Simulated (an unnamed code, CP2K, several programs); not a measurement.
Energy against volume for Ca4Sb2O (started from an entry of an open crystallographic database), at fixed shape and fractional coordinates, computed by several methods (PBE and r2SCAN, where shown, with plane waves in the unnamed code); the cell shown is that of r2SCAN. With free coordinates or axes held, a curve is too stiff, and on another method's shape its minimum isn't the method's own volume. The symmetry is I4/mmm (No. 139, tetragonal); conventional cell a = 4.685 Å, c = 16.291 Å, 25.54 Å³ an atom. Ca has 2 O at 2.34 Å and 4 Sb at 3.26 Å; Ca has 1 O at 2.69 Å and 5 Sb at 3.19–3.34 Å; Sb has 9 Ca at 3.19–3.34 Å; O has 6 Ca at 2.34–2.69 Å. No spin polarisation and no zero-point or thermal motion. Energies count from each curve's lowest point; fits are third-order Birch-Murnaghan.

Space group I4/mmm (No. 139). a = 4.685 Å, b = 4.685 Å, c = 16.291 Å, α = 90.00°, β = 90.00°, γ = 90.00°

| atom | site | symmetry | x | y | z |
| --- | --- | --- | --- | --- | --- |
| Ca | 4c | mmm. | 0.0000 | 0.5000 | 0.0000 |
| Ca | 4e | 4mm | 0.0000 | 0.0000 | 0.3348 |
| Sb | 4e | 4mm | 0.0000 | 0.0000 | 0.1391 |
| O | 2b | 4/mmm | 0.5000 | 0.5000 | 0.0000 |

PBE/SZV (CP2K), on the shape of the cell shown:
```csv
V (Å³/atom),E (meV/atom)
22.471,409.09
24.004,234.27
25.536,117.53
27.068,43.24
28.600,0.00
```
The lowest point is an end point, so the minimum isn't bracketed.

light PBE (260 eV, its own mesh), on the shape of the cell shown:
```
V (Å³/atom)  E (meV/atom)
     23.493         47.26
     24.514          9.73
     25.536          0.00
     26.557          2.19
     27.579          9.98
     28.600         34.59
```
The points scatter about a smooth fit, as a low cutoff and a light mesh can make them, so no fit is quoted.

Q: r2SCAN, on the shape of its own relaxed cell, gives
```csv
V (Å³/atom),E (meV/atom)
24.004,17.39
24.770,4.10
25.536,0.00
26.302,3.76
27.068,14.26
```
What equilibrium volume and bulk modulus follow?

A: V₀ = 25.53 Å³ an atom and B₀ = 55 GPa.

PBE, on the shape of its own relaxed cell:

| V (Å³/atom) | E (meV/atom) |
| --- | --- |
| 24.297 | 16.46 |
| 25.073 | 3.95 |
| 25.848 | 0.00 |
| 26.624 | 3.37 |
| 27.399 | 13.03 |

V₀ = 25.86 Å³ an atom and B₀ = 50 GPa.

PBE/DZVP (CP2K), on the shape of the cell shown:
```tsv
V (Å³/atom)	E (meV/atom)
22.471	99.68
24.004	29.14
25.536	0.00
27.068	1.42
28.600	25.44
```
V₀ = 26.20 Å³ an atom and B₀ = 48 GPa.

Wall time of the runs with 7 atoms in the input, where recorded: PBE single point in the unnamed code (11 runs), 1.8 to 9.8 s each; r2SCAN single point in the unnamed code (5 runs), 17 to 21 s each. They ran on 2 threads of Arm Neoverse V1. The times give a sense of scale, and aren't a controlled comparison. The hosts were shared with other jobs. The unnamed code was a development build.
